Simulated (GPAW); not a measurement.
Sb:

```xyz
1
Lattice="0.0000 2.3712 2.3712 2.3712 0.0000 2.3712 2.3712 2.3712 0.0000" Properties=species:S:1:pos:R:3 pbc="T T T"
Sb    0.0000    0.0000    0.0000
```

This isn't the form of Sb at room conditions, which is rhombohedral.

```yaml
Program: GPAW 26.7.0
Task: relaxation of cell and atoms
Functional: PW91
Potentials_or_basis: PAW data sets generated in the run's folder for this functional
Cutoff: 600 eV
Basis: pw
k_mesh: 8 × 8 × 8
Occupations: fermi-dirac, width 0.05 eV
Spin: no spin polarisation
```

At the start: pressure 2.4 GPa; volume 26.67 Å³/atom.

**Question.** Where does the relaxation end?

**Answer.** Over 3 steps the energy falls by 8.2 meV/atom and the volume is 27.65 Å³/atom (+3.7 %); space group Fm-3m (No. 225, to 0.05 Å).

The path:
```
step  energy change (eV)  largest force (eV/Å)  pressure (GPa)  volume (Å³)
   1              0.0000                0.0000            2.45        26.67
   2             -0.0058                0.0000            1.24        27.14
   3             -0.0082                0.0000            0.05        27.65
```

Final structure:
```
Sb
1.0
     0.00000    2.39998    2.39998
     2.39998    0.00000    2.39998
     2.39998    2.39998    0.00000
Sb
1
Direct
  0.00000 0.00000 0.00000
```

Caveat: the real-space grid changes only in steps as the cell moves.

The PW91 cell relaxation behind this took 33 s of wall time on one thread of Arm Neoverse N1. The host was shared with other jobs.
